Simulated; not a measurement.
A (100) slab of NbAs2 (C2/m (No. 12)), 12 planes, outer planes As (top) and As (bottom), with 18 atoms (Nb6As12) in a surface cell of A = 26.836 Å², as cut from the bulk:

```xyz
18
Lattice="3.4107 0.0000 0.0000 0.0000 7.8682 0.0000 0.0000 0.0000 25.7697" Properties=species:S:1:pos:R:3 pbc="T T T"
As    0.0625    0.3383    7.5000
As    1.7679    5.1210    7.8832
Nb    1.7679    2.4323    8.0092
Nb    0.0625    6.3556    9.5411
As    0.0625    3.6669    9.6671
As    1.7679    0.5814   10.0503
As    1.7679    5.8903   11.6097
As    0.0625    2.8048   11.9929
Nb    0.0625    0.1162   12.1189
Nb    1.7679    4.0394   13.6508
As    1.7679    1.3508   13.7768
As    0.0625    6.1334   14.1600
As    0.0625    3.5742   15.7193
As    1.7679    0.4887   16.1026
Nb    1.7679    5.6682   16.2285
Nb    0.0625    1.7233   17.7605
As    0.0625    6.9028   17.8864
As    1.7679    3.8173   18.2697
```

Method: DFT PBE, scalar-relativistic, plane waves, PAW. Plane waves to 420 eV, a k mesh through Γ of 10×5×1 on the computed 18-atom cell and Gaussian smearing (0.10 eV); no spin polarisation. The cell repeats along c with a dipole correction in the vacuum.

Against the same 18 atoms in the bulk, the slab as cut lies 5.187 eV higher and the relaxed slab 4.739 eV higher.

Question: Work out the surface energy before and after relaxation.

Answer: The slab has two faces, so γ = (E_slab − N·E_bulk)/(2A), the mean of both. As cut: 5.187/(2 × 26.836) = 0.0966 eV/Å², and 1 eV/Å² = 16.02 J/m², so γ = 1.55 J/m². Relaxed: 4.739/(2 × 26.836) = 0.0883 eV/Å² = 1.41 J/m². Relaxation recovers 9 % of the cost of cutting.

Question: What is the ideal work of this cut, per area?

Answer: Griffith's ideal work is 2γ: 3.10 J/m² if the new faces stay rigid, 2.83 J/m² if they relax. Other cuts parallel to this plane can cost less. One thickness was run, 12 planes, so γ can still shift with it.

Wall time of the runs, where recorded: PBE single point (2 runs, 6 to 18 atoms), 37 s to 2.2 min each on 2 threads of Arm Neoverse V2; PBE cell relaxation (6 atoms), 90 s on 2 threads of Intel Xeon 6975P-C (Granite Rapids); PBE relaxation (18 atoms), 14 min on 2 threads of Arm Neoverse V2. Launch command: `dft run input.yaml --threads 2 --pin off --max-ram 5120MiB --backend cpu --events-out ev --progress --plain --runs-dir out`. Each time covers all that its run computed. The hosts were shared, so the times are rough. The program was a development build.
